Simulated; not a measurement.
**Be₁₂V, one structure, two calculations**

Cell: a computed structure from the Materials Project (it need not be an observed phase).

Space group I4/mmm (No. 139); a = 7.2204, c = 4.1453 Å.

| site | Wyckoff | site symmetry | x | y | z |
| --- | --- | --- | --- | --- | --- |
| Be1 | 8j | m2m. | 0.5000 | 0.2878 | 0.0000 |
| Be2 | 8i | m2m. | 0.6515 | 0.0000 | 0.0000 |
| Be6 | 8f | ..2/m | 0.2500 | 0.7500 | 0.2500 |
| V | 2a | 4/mmm | 0.0000 | 0.0000 | 0.0000 |

One atom of each set is listed; the run and its k-mesh use a cell of 13 atoms with edges of 5.51, 5.51, 5.51 Å.

First run. Method: Kohn–Sham DFT, PBE, plane waves and PAW, scalar-relativistic, collinear spin, 420 eV cutoff, Γ-centred 8×8×8 k-points, Fermi–Dirac smearing 0.05 eV. Start moments as typed (μB): 1.5 on each V, none on the rest.

| site | V_zz (10²¹ V/m²) | η | m (μB) |
| --- | --- | --- | --- |
| Be1 | 0.23 | 0.14 | 0.00 |
| Be2 | 0.24 | 0.26 | 0.00 |
| Be6 | -0.15 | 0.58 | 0.00 |
| V | -3.10 | 0.00 | 0.37 |

Second run. The same atoms and settings, except that the cutoff is 300 eV and the mesh is 9×9×9.

(1) Given the first result, estimate the second.

Results:

(1) 

```json
{"site": "Be1", "V_zz": "0.23", "η": "0.21", "change of V_zz": "0.00", "m (μB)": "0.00"}
{"site": "Be2", "V_zz": "0.24", "η": "0.32", "change of V_zz": "0.00", "m (μB)": "0.00"}
{"site": "Be6", "V_zz": "-0.15", "η": "0.62", "change of V_zz": "0.00", "m (μB)": "0.00"}
{"site": "V", "V_zz": "-3.02", "η": "0.00", "change of V_zz": "+0.08", "m (μB)": "0.35"}
```

The largest change of V_zz is on V, from -3.10 to -3.02. In per cent, |V_zz| changes by -3 on V (all sites that start above 2).

The run lost most of its start moments on V; a state with other moments may lie lower. The magnetic order is the one that the run reached from its start moments, not necessarily the measured one (the real compound may not order at all).

Time and hardware: of two timed runs behind this (inputs of 13 atoms), the shorter needed 38 s of wall time and the longer 49 s, on one thread of Arm Neoverse V2. Launch command: `dft run input.yaml --threads 1 --pin off --max-ram 2560MiB --backend cpu --events-out ev --progress --plain --runs-dir out`. The hosts were shared with other jobs. The program was a development build.
